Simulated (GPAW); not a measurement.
SiO2:

```
Si O
1.0
     3.97557    2.29530    2.61654
    -3.97557    2.29530    2.61654
     0.00000   -4.59060    2.61654
Si O
3 6
Direct
  0.28433 0.50000 0.71567
  0.50000 0.71567 0.28433
  0.71567 0.28433 0.50000
  0.33352 0.66648 0.00000
  0.66648 0.00000 0.33352
  0.00000 0.33352 0.66648
  0.69051 0.50000 0.30949
  0.50000 0.30949 0.69051
  0.30949 0.69051 0.50000
```

The cell comes from a database or a generator and needn't be the stable form of this composition.

```yaml
Program: GPAW 26.7.0
Task: relaxation of cell and atoms
Functional: PBE
Dispersion: D3(BJ)
Potentials_or_basis: GPAW PAW data sets (gpaw-data 1.2.1)
Cutoff: 800 eV
Basis: pw
k_mesh: 3 × 3 × 3
Occupations: fermi-dirac, width 0.05 eV
Spin: no spin polarisation
```

At the start: pressure 5.7 GPa; volume 15.92 Å³/atom.

Q: How do energy, volume and symmetry change on relaxing?

A: Over 12 steps the energy falls by 11.9 meV/atom and the volume is 16.26 Å³/atom (+2.2 %); space group R32 (No. 155, to 0.05 Å).

Step by step:
| step | energy change (eV) | largest force (eV/Å) | pressure (GPa) | volume (Å³) |
| --- | --- | --- | --- | --- |
| 1 | 0.0000 | 0.7245 | 5.68 | 143.26 |
| 2 | -0.0432 | 0.4980 | 4.46 | 143.64 |
| 3 | -0.0938 | 0.1212 | 1.26 | 144.75 |
| 4 | -0.0963 | 0.1405 | 0.98 | 144.92 |
| 5 | -0.1034 | 0.0973 | 0.19 | 145.56 |
| 6 | -0.1045 | 0.0434 | 0.15 | 145.71 |
| 7 | -0.1049 | 0.0448 | 0.22 | 145.76 |
| 8 | -0.1052 | 0.0404 | 0.26 | 145.81 |
| 9 | -0.1060 | 0.0647 | 0.27 | 145.97 |
| 10 | -0.1068 | 0.0583 | 0.18 | 146.19 |
| 11 | -0.1072 | 0.0251 | 0.04 | 146.35 |
| 12 | -0.1072 | 0.0048 | -0.02 | 146.37 |

Final structure:
```yaml
crystal:
  lattice:
    - [3.99562, 2.30687, 2.64656]
    - [-3.99562, 2.30687, 2.64656]
    - [0.00000, -4.61374, 2.64656]
  atoms:
    - { symbol: Si, position: [0.28388, 0.50000, 0.71612] }
    - { symbol: Si, position: [0.50000, 0.71612, 0.28388] }
    - { symbol: Si, position: [0.71612, 0.28388, 0.50000] }
    - { symbol: O, position: [0.32965, 0.67035, 0.00000] }
    - { symbol: O, position: [0.67035, 0.00000, 0.32965] }
    - { symbol: O, position: [0.00000, 0.32965, 0.67035] }
    - { symbol: O, position: [0.69361, 0.50000, 0.30639] }
    - { symbol: O, position: [0.50000, 0.30639, 0.69361] }
    - { symbol: O, position: [0.30639, 0.69361, 0.50000] }
```

Caveat: the k mesh is coarse; the real-space grid changes only in steps as the cell moves.

Run time: a run of the PBE+D3(BJ) cell relaxation behind this (9 atoms in its input) took 8 min of wall time on one thread of Arm Neoverse V1. The host was shared with other jobs, which can slow a run.
